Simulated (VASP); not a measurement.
**ThTe under changes of volume**

One of the cells (28.833 Å³/atom); the others are scaled copies at fixed shape and fractional positions:

```
Th Te
1.0
     3.86342    0.00000    0.00000
     0.00000    3.86342    0.00000
     0.00000    0.00000    3.86342
Th Te
1 1
Cartesian
  1.9317 1.9317 1.9317
  0.0000 0.0000 0.0000
```

| Item | Value |
| --- | --- |
| Program | VASP 6.6.1 |
| Functional | PBE |
| Potentials or basis | VASP PAW PBE potentials, release 64 (Th, Te) |
| Cutoff | 520 eV |
| k mesh | 7 × 7 × 7 |
| Occupations | fermi-dirac, width 0.05 eV |
| Spin | no spin polarisation |

| volume (Å³/atom) | energy over the lowest point (meV/atom) | pressure (GPa) |
| --- | --- | --- |
| 27.137 | 22.90 | 5.1 |
| 27.702 | 8.53 | 3.0 |
| 28.833 | 0.00 | -0.5 |
| 29.398 | ? | ? |
| 29.963 | 14.13 | -3.4 |

Question: What does the run at 29.398 Å³/atom give?

Answer: Energy over the lowest point 4.52 meV/atom; pressure -2.0 GPa.

Worked out: A Birch-Murnaghan fit of order 2 (a polynomial in V^(-2/3)) to the other rows has its minimum at 28.66 Å³/atom with B0 = V·E''(V) = 84 GPa. It gives 4.49 meV/atom at 29.398 Å³/atom, against the run's 4.52, and -dE/dV = -2.0 GPa, against -2.0.

Energies are extrapolated to zero smearing.

Run times: 5 timed runs behind this (PBE equation of state; inputs of 2 atoms) took 22 to 31 s of wall time each (median 28 s), on one MPI rank of Intel Xeon Platinum 8488C (Sapphire Rapids). Launch command: `mpirun -np 1 vasp_std > vasp.out`. The hosts were shared with other jobs, which can slow a run.
